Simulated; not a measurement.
**HfN: the effect of functional**

HfN:

```
CELL_PARAMETERS angstrom
0.00000 2.20995 2.20995
2.20995 0.00000 2.20995
2.20995 2.20995 0.00000
ATOMIC_POSITIONS crystal
Hf 0.00000 0.00000 0.00000
N 0.50000 0.50000 0.50000
```

The cell isn't the ideal one: volume scaled by 0.94.

Alike in all runs:

```yaml
Program: an electronic-structure code
Task: single point
Potentials_or_basis: all-electron LAPW, scalar-relativistic
Cutoff: 360 eV (chosen from the basis error)
Basis_error_allowed: 0.001 eV/atom
k_mesh: 10 × 10 × 10
Occupations: fermi-dirac, width 0.05 eV
Spin: no spin polarisation
```

Problem. One run gave: pressure 10.7 GPa. Which functional did it use?
A. PBEsol
B. LDA
C. r2SCAN

Solution. B.

| functional | pressure (GPa) |
| --- | --- |
| LDA | 10.7 |
| PBEsol | 17.6 |
| r2SCAN | 23.2 |

Run times: 3 timed runs behind this (inputs of 2 atoms) needed 12 to 19 s of wall time each, on one thread of AMD EPYC 7R13 (Zen 3). The hosts were shared, so the times are rough. The program was a development build.
